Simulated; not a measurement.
**LiBr: Cr on a Li site**

Level of theory: DFT PBE, scalar-relativistic, plane waves, PAW. (420 eV cutoff, 2×2×2 k-mesh, shifted by half a step, Gaussian smearing of 0.01 eV, collinear spin)

Host crystal, relaxed:

```yaml
crystal:
  lattice:
    - [0.00000, 2.75445, 2.75445]
    - [2.75445, 0.00000, 2.75445]
    - [2.75445, 2.75445, 0.00000]
  atoms:
    - { symbol: Li, position: [0.00000, 0.00000, 0.00000] }
    - { symbol: Br, position: [0.50000, 0.50000, 0.50000] }
```

Supercell of 32 atoms, rows in host cell vectors: -3 1 1; 1 1 -3; 1 -3 1. Atoms relax at the host's cell, keeping the symmetry that the supercell leaves at the site. The cell is small, so energies carry finite-size errors of tenths of an eV. The host's Kohn–Sham gap is 4.91 eV. Atoms are taken from and returned to the elements' standard states. Charged cells are corrected for image charges with the computed static dielectric tensor (mean 17.6) and aligned with the host's potential at far atoms (alignment terms reach 0.40 eV; the program doubts the alignment in some charges, where it is up to 0.40 eV). No band-filling term is added, and the Fermi level counts from the host's valence band top.

Defect: Cr on a Li site at (0.000, 0.000, 0.000) of the host cell.

Question: What is the formation energy of the neutral defect?

Answer: 3.70 eV.

Question: Does the neutral defect carry a moment, and how do its surroundings relax?

Answer: It changes the cell's moment by 5.00 μB. The nearest neighbours before are 6 Br at 2.75 Å; after relaxation the atoms near the site are 6 Br at 2.80 Å; the largest move is 0.05 Å.

Question: Charges +1, 0, -1 were computed. Which is stable where in the gap?

Answer: Among the charges computed the stable one is +1 at the valence band top, changing to 0 at 2.75 eV. In charge +1 the cell has partly filled bands: a level of the defect may be part filled, the carrier may sit in the host's bands, or levels may cross between the k points, so transitions that involve it are doubtful. Levels between neighbouring charges: (+1/0) 2.75 eV, (0/-1) 5.06 eV.

Cost: 7 of the runs behind this took 3.3 to 64 s of wall time each (median 17 s), on 1 to 4 threads of Arm Neoverse V1 or Arm Neoverse V2 (where recorded). For example: PBE single point, 4.2 s on 4 threads; PBE relaxation (3 runs), 46 to 64 s each on 4 threads. Launch command of the longest: `dft run input.yaml --threads 4 --pin off --max-ram 6144MiB --backend cpu --events-out ev --progress --plain --runs-dir out`. This isn't a like-for-like benchmark. Some machines were shared, and the program was a development build.
